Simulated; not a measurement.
All numbers below come from DFT PBE, scalar-relativistic, plane waves, PAW. Settings: cutoff 420 eV, Γ-centred meshes spaced at most about 0.3 Å⁻¹, and about 0.25 Å⁻¹ or finer for metals (2π included), Gaussian smearing. No spin polarisation in the final relaxations.

All energies are static (0 K, no zero-point motion).

Two relaxed structures of GePd2:

A.

```yaml
crystal:
  lattice:
    - [0.00000, 3.00013, 3.00013]
    - [3.00013, 0.00000, 3.00013]
    - [3.00013, 3.00013, 0.00000]
  atoms:
    - { symbol: Ge, position: [0.75000, 0.75000, 0.75000] }
    - { symbol: Pd, position: [0.25000, 0.25000, 0.25000] }
    - { symbol: Pd, position: [0.50000, 0.50000, 0.50000] }
```

B.

```yaml
crystal:
  lattice:
    - [4.16968, 0.00000, 0.00000]
    - [-2.08484, 3.61105, 0.00000]
    - [0.00000, 0.00000, 3.12746]
  atoms:
    - { symbol: Ge, position: [0.00000, 0.00000, 0.50000] }
    - { symbol: Pd, position: [0.33333, 0.66667, 0.75570] }
    - { symbol: Pd, position: [0.66667, 0.33333, 0.24430] }
```

Question: Which is lower in energy, and by how much?

Answer: B is lower, by 0.34 eV/atom. A has space group F-43m (No. 216), 18.0 Å³/atom and no gap on its mesh; B has space group P-3m1 (No. 164), 15.7 Å³/atom and no gap. Counting Ge atoms around Pd (those within 1.25 times the shortest such distance or 1.15 times the sum of covalent radii, 1.27 where that leaves under three; a slash parts the counts of unlike sites), A has Pd 4/6 and B has Pd 3. The denser one is the lower, and pressure would at first widen the difference. In A, Ge is surrounded by 4 Pd at 2.60 Å and 6 Pd at 3.00 Å; around Pd on its first site lie 4 Pd at 2.60 Å and 6 Ge at 3.00 Å; Pd on its second site is surrounded by 4 Ge at 2.60 Å and 4 Pd at 2.60 Å. In B, Ge is surrounded by 6 Pd at 2.54 Å; Pd has 3 Ge at 2.54 Å, 6 Pd at 2.85–2.89 Å and 2 Pd at 3.13 Å. Both come from invented guesses. A third cell relaxed alike, in P-62m (a Materials Project cell), lies 88 meV/atom below the lower of the two.

Cells relaxed within their symmetry can be saddle points.

B's advantage probably comes from better Pd–Ge bonding in a denser metallic packing. Its Ge has six Pd neighbours at 2.54 Å, whereas in A only four lie at 2.60 Å and the six at 3.00 Å can contribute only weakly. Overlap of Ge p with Pd d and s states favours many short unlike contacts.

A is a half-Heusler arrangement with one face-centred cubic sublattice empty. That framework usually suits a strongly electropositive partner and an electron count that fills the bonding states, and a second Pd supplies neither. Despite the open volume, A also forces Pd–Pd contacts of 2.60 Å, shorter than in elemental Pd, which probably adds closed-shell-like repulsion between nearly full d shells. B relaxes these to 2.85 Å or more.

B is still not the ground state: the P-62m cell lies lower, in keeping with the Fe2P-type structure known for this compound. Whether that phase is stable against separation into neighbouring Pd–Ge compositions doesn't follow from energies at a single composition.

Time and hardware: 3 of the runs behind this (PBE cell relaxation; inputs of 3 to 9 atoms) took 67 s to 5.1 min of wall time each, on one thread of Arm Neoverse V2. Launch command: `dft run input.yaml --threads 1 --pin off --max-ram 2560MiB --backend cpu --events-out ev --progress --plain --runs-dir out`. The hosts were shared, so the times are rough. The program was a development build.
